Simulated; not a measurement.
**InBi under changes of volume**

One of the cells (29.752 Å³/atom); the others are scaled copies at fixed shape and fractional positions:

```
CELL_PARAMETERS angstrom
4.95890 0.00000 0.00000
0.00000 4.95890 0.00000
0.00000 0.00000 4.83960
ATOMIC_POSITIONS crystal
Bi 0.50000 0.00000 0.60820
Bi 0.00000 0.50000 0.39180
In 0.50000 0.50000 0.00000
In 0.00000 0.00000 0.00000
```

* Program: an electronic-structure code
* Functional: PBE
* Potentials or basis: built-in PAW
* Cutoff: 420 eV (not typed: the program's choice for these potentials)
* k mesh: 6 × 6 × 6
* Occupations: fermi-dirac, width 0.05 eV
* Spin: no spin polarisation

| volume (Å³/atom) | energy over the lowest point (meV/atom) | pressure (GPa) | largest force (eV/Å) |
| --- | --- | --- | --- |
| 27.967 | ? | ? | ? |
| 28.562 | 30.03 | 4.3 | 0.262 |
| 29.157 | 16.50 | 3.1 | 0.190 |
| 29.752 | 7.28 | 2.0 | 0.124 |
| 30.347 | 1.93 | 1.0 | 0.063 |
| 30.942 | 0.00 | 0.1 | 0.008 |
| 31.537 | 1.15 | -0.7 | 0.043 |

What does the run at 27.967 Å³/atom give?

Energy over the lowest point 48.40 meV/atom; pressure 5.7 GPa; largest force 0.341 eV/Å.

Worked out: A Birch-Murnaghan fit of order 3 (a polynomial in V^(-2/3)) to the other rows has its minimum at 31.01 Å³/atom with B0 = V·E''(V) = 42 GPa and B' = 4.9 at fixed shape and positions, which overstates the stiffness. It gives 48.41 meV/atom at 27.967 Å³/atom, against the run's 48.40, and -dE/dV = 5.7 GPa, against 5.7.

Energies are extrapolated to zero smearing.

Run times: 7 timed runs behind this (PBE single point; inputs of 4 atoms) needed 2.2 to 2.4 s of wall time each (median 2.3 s), on 2 threads of Intel Xeon Platinum 8581C (Emerald Rapids). Launch command: `dft run input.yaml --threads 2 --pin off --max-ram 5120MiB --backend cpu --events-out ev --progress --plain --runs-dir out`. The hosts were shared, so the times are rough. The program was a development build.
